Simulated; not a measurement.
# Relaxing ZrAl3

Theory: DFT PBE, scalar-relativistic, plane waves, PAW. Settings: 420 eV cutoff, 16×16×16 k-mesh, Gaussian smearing of 0.10 eV, no spin polarisation.

What was changed: relaxed at 20 GPa.

Other phases may be more stable at this pressure.

Command:

```bash
dft run input.yaml --threads 1 --pin off --max-ram 2560MiB --backend cpu --events-out ev --progress --plain --runs-dir out
```

Input:

```yaml
crystal:
  lattice:
    - [-1.8868602741, 1.8868602741, 4.2800162958]
    - [1.8868602741, -1.8868602741, 4.2800162958]
    - [1.8868602741, 1.8868602741, -4.2800162958]
  atoms:
    - { symbol: Zr, position: [0.0, 0.0, 0.0] }
    - { symbol: Al, position: [0.5, 0.5, 0.0] }
    - { symbol: Al, position: [0.75, 0.25, 0.5] }
    - { symbol: Al, position: [0.25, 0.75, 0.5] }
basis:
  ecutwfc: 420
kpoints:
  mp_grid: { grid: [16, 16, 16] }
hamiltonian:
  xc: pbe
scf:
  occupations: { method: gaussian, width: 0.1 }
output:
  forces: true
  stress: true
  eigenvalues: true
relax:
  adjacent_minimum: "off"
  f_tol: 0.008
  max_steps: 50
  cell: { stress_tol: 0.08, p_target: 20.0 }
```

F is the free energy. Steps run on the plane waves of an earlier cell, but the last one, and at times one on the way, on a freshly chosen basis, so a repeated geometry can differ a little in energy. The relaxation lowers the enthalpy F + PV at the target pressure, so F itself can rise.

Steps:

| step | F − F(1) (eV) | largest force component (eV/Å) | V (Å³/atom) | P (GPa) |
| --- | --- | --- | --- | --- |
| 1 | 0.0000 | 0.000 | 15.238 | 20.54 |
| 2 | -0.0383 | 0.000 | 15.314 | 19.62 |
| 3 | -0.0218 | 0.000 | 15.281 | 20.01 |
| 4 | -0.0219 | 0.000 | 15.281 | 20.02 |

Relaxed structure:

```cif
data_structure
_symmetry_space_group_name_H-M 'P 1'
_symmetry_Int_Tables_number 1
_cell_length_a 5.0424
_cell_length_b 5.0424
_cell_length_c 5.0424
_cell_angle_alpha 135.959
_cell_angle_beta 135.959
_cell_angle_gamma 64.044
_cell_volume 61.12
loop_
_atom_site_label
_atom_site_type_symbol
_atom_site_fract_x
_atom_site_fract_y
_atom_site_fract_z
_atom_site_occupancy
Zr1 Zr 0.00000 0.00000 0.00000 1
Al1 Al 0.50000 0.50000 0.00000 1
Al2 Al 0.75000 0.25000 0.50000 1
Al3 Al 0.25000 0.75000 0.50000 1
```

The structure is tetragonal, space group I4/mmm (No. 139). The conventional cell has a = 3.781 Å, b = 3.781 Å, c = 8.550 Å, α = 90.00°, β = 90.00°, γ = 90.00°. Around Zr (site symmetry 4/mmm) lie 12 Al at 2.67 to 2.85 Å. Al (site symmetry 4/mmm) is surrounded by 4 Zr at 2.67 Å and 8 Al at 2.85 Å. Around Al (site symmetry -4m2) lie 8 Al at 2.67 to 2.85 Å and 4 Zr at 2.85 Å.

The run converged. Time: 38 s on 1 thread of Intel(R) Xeon(R) 6975P-C (Granite Rapids) (shared host), peak memory 0.65 GiB.